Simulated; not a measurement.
Does InGaAs2 in R3m form from GaAs and InAs?

Plane-wave DFT with scalar-relativistic PAW potentials, cutoff 420 eV, Γ-centred meshes chosen by cell and gap, Gaussian smearing with energies taken to zero width. Every cell was relaxed (cell and atoms) in a run of its own, within the symmetry of its start. Functional: LDA.

The ternary relaxed to R3m, 4 atoms in the computed cell, a = 4.111 Å, c = 20.220 Å; sites (symmetry × multiplicity) In 3m × 3, Ga 3m × 3, As 3m × 3 + 3m × 3.

Total energies hold large constants for each element; a whole number of eV per atom of each element is taken off below, which cancels in a balanced reaction.

```csv
compound,lowest structure computed,structures tried,V (Å³/atom),gap on mesh (eV),"E (eV per formula unit, common shift removed)"
InGaAs2,R3m,1,24.66,0.00,-0.4235
GaAs,F-43m,2,21.99,0.49,-0.2976
InAs,F-43m,2,27.36,0.00,-0.2459
```

Q: Balance the reaction and work out its energy at 0 K.

A: The balance is GaAs + InAs → InGaAs2. ΔE = 0.120 eV per formula unit, 30 meV/atom, and the volume changes by 0.0 %. This form of the ternary lies above these binaries, so at 0 K it is at best metastable, by at least this much: a few tens of meV per atom are within reach of entropy at synthesis temperatures (k_BT is 86 meV at 1000 K), though mixing entropy favours a disordered solid solution, not this ordered cell. A lower form of a binary that wasn't tried would raise the value, and a lower form of the ternary would lower it.

Cost: 3 timed runs behind this (LDA cell relaxation; inputs of 2 to 4 atoms) took 4 s to 4.6 min of wall time each, on 1 to 4 threads of various Arm Neoverse and Intel Xeon processors. Launch command of the longest: `dft run input.yaml --threads 2 --pin off --max-ram 6144MiB --backend cpu --events-out ev --progress --plain --runs-dir out`. The hosts were shared, so the times are rough. The program was a development build.
